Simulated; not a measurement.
Dy on a Sr site in SrO: two starts of the same cell

Level of theory: PBEsol+U (Dy 6 eV), collinear spin, scalar-relativistic; plane waves to 420 eV (PAW set soft_2), k-mesh 2×2×2 shifted by half a step.

The host crystal:

```
CELL_PARAMETERS angstrom
0.00000 2.56122 2.56122
2.56122 0.00000 2.56122
2.56122 2.56122 0.00000
ATOMIC_POSITIONS crystal
Sr 0.50000 0.50000 0.50000
O 0.00000 0.00000 0.00000
```

The dopant sits at (0.500, 0.500, 0.500) in fractions of that cell, in a supercell of 32 atoms (matrix rows [[1,1,1],[1,-3,1],[1,1,-3]]). The two runs start Dy with different moments and its neighbours at different distances; then the atoms relax.

```csv
start,starting moment on Dy (μB),final moment along the start's (μB),moment of the cell (μB),"4f electrons (Löwdin, with covalent weight)",nearest neighbours (Å),gap on the mesh (eV),carrier in a band of the host
first (2.56 Å to the neighbours),4,4.03,4.00,9.9,6 O at 2.52,0.43,no
second (2.42 Å to the neighbours),5,4.95,5.50,9.1,6 O at 2.37,0.00,yes
```

Which start ends lower?

The second start, by 0.25 eV for the cell. The first run's moment matches Dy2+ (4f10). A self-consistent run keeps the valence or shell filling that it falls into, so several starts are needed, and a third could lie lower still.

Caveats: a carrier lies in a band of the host or at its edge, so the energy may hold band filling; bands were filled unevenly over the k points at some point of the run; open f or d shells may hold a state above the lowest; the supercell is small; the atoms kept the symmetry of the start, so a distorted state could lie lower; a known weakness of the program can leave open 4f or 5f shells on a higher state.

Timing: 7 of the runs behind this took 1.1 to 41 s of wall time each (median 9.2 s), on 8 threads of Intel Xeon. Among them: PBEsol cell relaxation (2 atoms), 2.5 s; PBEsol single point (32 atoms), 5.4 s; PBEsol phonon run, 9.2 s; PBEsol+U relaxation (3 runs, 32 atoms), 25 to 41 s each. The times give a sense of scale, and aren't a controlled comparison. The machines were shared, so the times are rough. The program was a development build.
